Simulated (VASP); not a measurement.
Crystal: BaO2.

```xyz
3
Lattice="-1.9190 1.9190 3.4491 1.9190 -1.9190 3.4491 1.9190 1.9190 -3.4491" Properties=species:S:1:pos:R:3 pbc="T T T"
Ba    0.0000    0.0000    0.0000
O     0.0000    0.0000    2.7018
O     0.0000    0.0000    4.1964
```

The cell is a database's computed one.

* Program: VASP 6.6.1
* Task: relaxation of cell and atoms
* Functional: PBE
* Potentials or basis: VASP PAW PBE potentials, release 64 (Ba_sv, O)
* Cutoff: 600 eV
* k mesh: 10 × 10 × 10
* Occupations: gaussian, width 0.02 eV
* Spin: no spin polarisation

At the start: pressure 1.8 GPa; volume 16.94 Å³/atom.

Q: How do energy, volume and symmetry change on relaxing?

A: Over 11 steps the energy falls by 2.3 meV/atom and the volume is 17.35 Å³/atom (+2.4 %); space group I4/mmm (No. 139, to 0.05 Å).

The path:
| step | energy change (eV) | largest force (eV/Å) | pressure (GPa) | volume (Å³) |
| --- | --- | --- | --- | --- |
| 1 | 0.0000 | 0.1060 | 1.81 | 50.81 |
| 2 | -0.0027 | 0.4067 | -0.71 | 52.23 |
| 3 | -0.0051 | 0.2070 | 0.26 | 51.64 |
| 4 | -0.0062 | 0.0856 | -0.15 | 52.23 |
| 5 | -0.0066 | 0.0118 | -0.02 | 52.04 |
| 6 | -0.0066 | 0.0156 | -0.02 | 52.03 |
| 7 | -0.0067 | 0.0066 | 0.02 | 52.02 |
| 8 | -0.0068 | 0.0072 | 0.06 | 52.02 |
| 9 | -0.0068 | 0.0081 | 0.06 | 52.02 |
| 10 | -0.0068 | 0.0263 | -0.05 | 52.07 |
| 11 | -0.0068 | 0.0060 | 0.01 | 52.04 |

Final structure:
```
CELL_PARAMETERS angstrom
-1.93159 1.93159 3.48701
1.93159 -1.93159 3.48701
1.93159 1.93159 -3.48701
ATOMIC_POSITIONS crystal
Ba 0.00000 0.00000 0.00000
O 0.39224 0.39224 0.00000
O 0.60776 0.60776 0.00000
```

Timing: the PBE cell relaxation behind this (3 atoms in its input) took 7.5 min (wall time) on one MPI rank of Intel Xeon Platinum 8488C (Sapphire Rapids). Command: `mpirun -np 1 vasp_std > vasp.out`. The host was shared, so the time is rough.
